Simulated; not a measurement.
## CsSnI3: the effect of functional

Crystal: CsSnI3.

```
CELL_PARAMETERS angstrom
6.20570 0.00000 0.00000
0.00000 6.20570 0.00000
0.00000 0.00000 6.20570
ATOMIC_POSITIONS crystal
Cs 0.00000 0.00000 0.00000
I 0.50000 0.50000 0.00000
I 0.50000 0.00000 0.50000
I 0.00000 0.50000 0.50000
Sn 0.50000 0.50000 0.50000
```

Alike in all runs:

```yaml
Program: an electronic-structure code
Task: band structure
Potentials_or_basis: all-electron LAPW, scalar-relativistic
Cutoff: 174 eV (chosen from the basis error)
Basis_error_allowed: 0.002 eV/atom
k_mesh: 5 × 5 × 5
Occupations: fermi-dirac, width 0.05 eV
Spin: no spin polarisation
```

```csv
functional,pressure (GPa)
PBEsol,-0.7
LDA,?
r2SCAN,0.0
PBE,0.5
```

Question: What does the run with functional LDA give?

Answer: Pressure -1.6 GPa.

Caveats: the cell was measured hot, at 500 K.

Run times: 4 timed runs behind this (inputs of 5 atoms) needed 7.8 to 10 s of wall time each, on 4 threads of Intel Xeon 6975P-C (Granite Rapids). The hosts were shared, and the program was a development build.
